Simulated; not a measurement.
# How much do the gradients of KAs4ClO6 depend on the method?

Cell: a COD entry whose atoms were relaxed with PBE, the cell held.

```
K As Cl O
1.0
     5.25200    0.00000    0.00000
    -2.62600    4.54837    0.00000
     0.00000    0.00000    8.88000
K As Cl O
1 4 1 6
Direct
  0.00000 0.00000 0.50000
  0.33333 0.66667 0.20270
  0.66667 0.33333 0.20270
  0.33333 0.66667 0.79730
  0.66667 0.33333 0.79730
  0.00000 0.00000 0.00000
  0.50000 0.00000 0.31551
  0.50000 0.50000 0.31551
  0.00000 0.50000 0.31551
  0.00000 0.50000 0.68449
  0.50000 0.50000 0.68449
  0.50000 0.00000 0.68449
```

Atom numbers follow the list; atoms alike are taken as one site, whose name carries the number of the first.

First run. Method: Kohn–Sham DFT, PBE, plane waves and PAW, scalar-relativistic, 420 eV cutoff, Γ-centred 5×5×3 k-points, Fermi–Dirac smearing 0.02 eV.

```json
{"site": "K", "atom": "1", "V_zz (10²¹ V/m²)": "1.12", "η": "0.00"}
{"site": "As", "atom": "2", "V_zz (10²¹ V/m²)": "-23.5", "η": "0.00"}
{"site": "Cl", "atom": "6", "V_zz (10²¹ V/m²)": "-0.65", "η": "0.00"}
{"site": "O", "atom": "7", "V_zz (10²¹ V/m²)": "9.49", "η": "0.98"}
```

Second run. The same atoms and settings, except that the functional is r2SCAN and the cutoff is 500 eV.

(1) Given the first result, estimate the second.

## Answers

(1) 

```
site  atom   V_zz     η  change of V_zz
   K     1   1.22  0.00           +0.10
  As     2  -25.2  0.00           -1.69
  Cl     6  0.032  0.00           +0.68
   O     7  -9.79  0.97               –
```

The largest change of V_zz along a kept axis is on As, from -23.5 to -25.2. In per cent, |V_zz| changes by +9 on K, +7 on As (all sites that start above 0.5, bar those whose gradient vanishes or changes sign or whose main axis turns by over 40°). V_zz changes sign on Cl (same axis). On O the largest principal value lies along another axis in the second run, so the two V_zz can't be compared directly.

For the second run: The largest force is 0.9 eV/Å, so the atoms aren't at the calculated equilibrium and relaxing them would move these values.

Of two timed runs behind this (inputs of 12 atoms), the shorter took 30 s of wall time and the longer 37 s, on one thread of Arm Neoverse V1. Launch command: `dft run input.yaml --threads 1 --pin off --max-ram 2560MiB --backend cpu --events-out ev --progress --plain --runs-dir out`. The hosts were shared, and the program was a development build.
